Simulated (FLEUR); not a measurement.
# PtS under changes of volume

One of the cells (18.672 Å³/atom); the others are scaled copies at fixed shape and fractional positions:

```
Pt S
1.0
     3.49446    0.00000    0.00000
     0.00000    3.49446    0.00000
     0.00000    0.00000    6.11629
Pt S
2 2
Direct
  0.00000 0.50000 0.00000
  0.50000 0.00000 0.50000
  0.00000 0.00000 0.25000
  0.00000 0.00000 0.75000
```

The cell comes from a database or a generator and needn't be the stable form of this composition.

* Program: FLEUR MaX-R8.1 (later development tree)
* Functional: PBEsol
* Potentials or basis: all-electron
* Basis: FLAPW
* Kmax: 6.12 1/bohr
* k mesh: 8 × 8 × 5
* Occupations: fermi-dirac, width 0.05 eV
* Spin: no spin polarisation

```tsv
volume (Å³/atom)	energy over the lowest point (meV/atom)	gap on the mesh (eV)
17.552	17.22	0.72
17.925	4.29	0.61
18.298	0.00	0.51
18.672	3.35	0.42
19.045	13.46	0.33
19.419	?	?
19.792	50.89	0.17
```

**Question.** What does the run at 19.419 Å³/atom give?

**Answer.** Energy over the lowest point 29.55 meV/atom; gap on the mesh 0.25 eV.

Worked out: A Birch-Murnaghan fit of order 3 (a polynomial in V^(-2/3)) to the other rows has its minimum at 18.31 Å³/atom with B0 = V·E''(V) = 160 GPa and B' = 5.1 at fixed shape and positions, which overstates the stiffness. It gives 29.56 meV/atom at 19.419 Å³/atom, against the run's 29.55. A parabola through the other rows of the gap, of slope -4.14 eV per unit of ln V (its deformation potential) there, gives 0.25 eV, against the run's 0.25.

Energies are extrapolated to zero smearing.

Caveats: core charge leaks out of the spheres, which shifts energies; spin-orbit coupling is left out, which moves the levels of the heavy elements; an odd mesh through Γ misses points on the zone boundary, where band edges often lie.

Timing: 7 timed runs behind this (PBEsol equation of state; inputs of 4 atoms) took 3.7 to 5.5 min of wall time each (median 4.5 min), on 4 MPI ranks of AMD EPYC 9R45 (Zen 5). Launch command: `inpgen -f crystal.txt -profile fastHighL; mpirun -n 4 fleur_MPI -pe_per_kpt 1`. The hosts were shared with other jobs, which can slow a run.
